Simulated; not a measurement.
The system is RbFeF4.

```
Rb Fe F
1.0
     3.89406    0.00000    0.00000
     0.00000    3.89406    0.00000
     0.00000    0.00000    6.37808
Rb Fe F
1 1 4
Cartesian
  0.0000 0.0000 0.0000
  1.9470 1.9470 3.1890
  0.0000 1.9470 3.1890
  1.9470 0.0000 3.1890
  1.9470 1.9470 1.3015
  1.9470 1.9470 5.0766
```

The cell comes from a database or a generator and needn't be the stable form of this composition.

| Property | Result |
| --- | --- |
| Program | unnamed code |
| Task | single point |
| Functional | PBE |
| Potentials or basis | built-in PAW |
| Cutoff | 420 eV (not typed: the program's choice for these potentials) |
| k mesh | 7 × 7 × 4 |
| Occupations | fermi-dirac, width 0.05 eV |
| Spin | collinear spin, ferromagnetic start |
| Starting moments | [0.0, 3.0, 0.0, 0.0, 0.0, 0.0] μB |

On this cell: pressure 3.6 GPa; largest force 0.215 eV/Å; net moment 4.95 μB per cell; site moments Rb +0.00; Fe +3.85; F +0.18, +0.15 μB; band gap on the k mesh none (metal or under the smearing width).

The same run follows on a disturbed copy (atoms moved at random, drawn with an rms of 0.05 Å):

```xyz
6
Lattice="3.8941 0.0000 0.0000 0.0000 3.8941 0.0000 0.0000 0.0000 6.3781" Properties=species:S:1:pos:R:3 pbc="T T T"
Rb   -0.0050   -0.0384    0.0301
Fe    1.9633    1.9824    3.2293
F     0.0171    1.9354    3.1749
F     1.9604    0.0085    3.1677
F     1.9697    1.9049    1.2880
F     1.9643    1.9746    5.0681
```

What does the disturbed cell give?

The energy (extrapolated to zero smearing) moves by +5.7 meV/atom; pressure 3.7 GPa; largest force 1.222 eV/Å; net moment 4.95 μB per cell; site moments Rb +0.00; Fe +3.81; F +0.18, +0.13, +0.16 μB; band gap on the k mesh none (metal or under the smearing width).

Forces in eV/Å, atoms in the order of the input:
```
Rb   0.016  0.029  0.107
Fe   0.002 -0.217 -1.202
F   -0.006  0.036  0.059
F    0.005  0.107  0.069
F   -0.014  0.087  0.223
F   -0.003 -0.041  0.744
```

Stress tensor (GPa, compression positive):
```
 3.59  0.01  0.03
 0.01  3.69 -0.44
 0.03 -0.44  3.89
```

Caveats: a cell with one magnetic atom can't hold antiferromagnetic order, which such compounds often take; semilocal functionals often make such compounds metallic where correlation or magnetic order opens a gap, which also shifts bond lengths.

Run times: of two timed runs behind this (PBE single point; inputs of 6 atoms), the shorter took 3.4 s of wall time and the longer 17 s, on 2 threads of AMD EPYC 9B45 (Zen 5). Launch command: `dft run input.yaml --threads 2 --pin off --max-ram 5120MiB --backend cpu --events-out ev --progress --plain --runs-dir out`. The hosts were shared with other jobs. The program was a development build.
